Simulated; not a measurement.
# PbI$_{2}$ from LDA upwards

The starting cell is an entry of the Crystallography Open Database (1963):

```
Pb I
1.0
     4.55700    0.00000    0.00000
    -2.27850    3.94648    0.00000
     0.00000    0.00000   13.95800
Pb I
2 4
Direct
  0.33333 0.66667 0.00000
  0.66667 0.33333 0.50000
  0.33333 0.66667 0.36700
  0.66667 0.33333 0.86700
  0.00000 0.00000 0.63300
  0.00000 0.00000 0.13300
```

Atoms and cell were relaxed at zero pressure with plane-wave PAW DFT (one set of PAW datasets, made under PBE, for all functionals; 420 eV; 6×6×2 Γ-centred mesh, fermi-dirac occupations of width 0.020 eV; no spin polarisation, no spin-orbit coupling, no dispersion correction), keeping the symmetry (P6_3mc, No. 186).

Problem. How do the functionals compare with each other and with the entry?

Solution. The relaxed conventional cells:

```tsv
functional	a (Å)	c (Å)	volume (Å³/atom)	formation energy (eV/atom)
LDA	4.466	13.636	39.25	-0.586
PBEsol	4.541	14.190	42.24	-0.614
PBE	4.682	15.459	48.91	-0.675
the entry	4.557	13.958	41.84	–
```

LDA gives the smallest volume and PBE the largest, 24.6 % more, the usual order, since LDA overbinds and PBE's gradient terms loosen the lattice. Against the entry's volume: LDA -6.2 %, PBEsol +1.0 %, PBE +16.9 %. No verdict is drawn from this: the entry is old or was flagged in a check, so the entry may be off as well as the functionals. The axis c stretches most from LDA to PBE (13.4 %), the mark of a weakly bound direction, where the missing dispersion matters. The formation energies span 0.09 eV an atom, lowest under PBE.

Caveats: each relaxation keeps the start's symmetry, so a distorted cell may lie lower; computed cells are at 0 K with fixed nuclei, while the entry holds thermal expansion, often some tenths of a per cent in volume and more in soft crystals; no spin-orbit coupling, which moves formation energies of heavy elements; without dispersion the spacing of weakly bound layers is ill defined; formation energies are at zero smearing against the elements' usual phases under the same functional, gases as free molecules, uncorrected.

Run times: 4 timed runs behind this (inputs of 6 atoms) needed 40 to 62 s of wall time each, on 2 threads of Arm Neoverse V2. Launch command: `dft run input.yaml --threads 2 --pin off --max-ram 5632MiB --backend cpu --events-out ev --progress --plain --runs-dir out`. The hosts were shared, so the times are rough. The program was a development build.
